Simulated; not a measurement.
## Field gradients at the nuclei of KNiF$_{3}$

```xyz
5
Lattice="4.0000 0.0000 0.0000 0.0000 4.0000 0.0000 0.0000 0.0000 4.0000" Properties=species:S:1:pos:R:3 pbc="T T T"
K     0.0000    0.0000    0.0000
Ni    2.0000    2.0000    2.0000
F     2.0000    2.0000    0.0000
F     0.0000    2.0000    2.0000
F     2.0000    0.0000    2.0000
```

Atoms are numbered in the order listed.

The cell comes from COD entry 5910032, which wasn't checked; take it as a given geometry. It is an old determination, and later ones may differ.

Semilocal functionals without U often leave such compounds metallic or with too small a gap, and the real magnetic order may differ.

Other magnetic orders may lie lower; this is the state that the run reached.

All numbers are computed: DFT, PBE, all-electron PAW with datasets made for the crystal, scalar-relativistic; DFT, PBE, PAW with the program's default frozen-core files, scalar-relativistic.

For the crystal-made all-electron datasets (AE datasets): a Γ-centred 7×7×7 k mesh, Fermi–Dirac smearing of 0.05 eV, cutoff 440 eV (chosen by the program for this cell), spin-polarised from start moments Ni2 1.5 μB, ending with a cell moment of 2.00 μB. PAW takes a cutoff of 420 eV at this cell. The runs share mesh, smearing and spin set-up.

Vzz is the principal value of largest size of the traceless field-gradient tensor, in 10²¹ V/m², and η = (Vxx − Vyy)/Vzz with |Vzz| ≥ |Vyy| ≥ |Vxx|.

| site | site symmetry | Vzz (η), AE datasets | Vzz (η), PAW |
| --- | --- | --- | --- |
| K1 | m-3m | 0 (under 0.004) | 0 (under 0.004) |
| Ni2 | m-3m | 0 (under 0.004) | 0 (under 0.004) |
| F3 | 4/mm.m | ? | ? |

(1) Give the missing entry: row "F3", column "Vzz (η), AE datasets".

(2) Fill in "Vzz (η), PAW" for the row "F3".

Answers

(1) 12.05 (η = 0.00).

(2) 12.18 (η = 0.00).

Of two timed runs behind this (inputs of 5 atoms), the shorter took 22 s of wall time and the longer 46 s, on 2 threads (processor not recorded). The program was a development build.
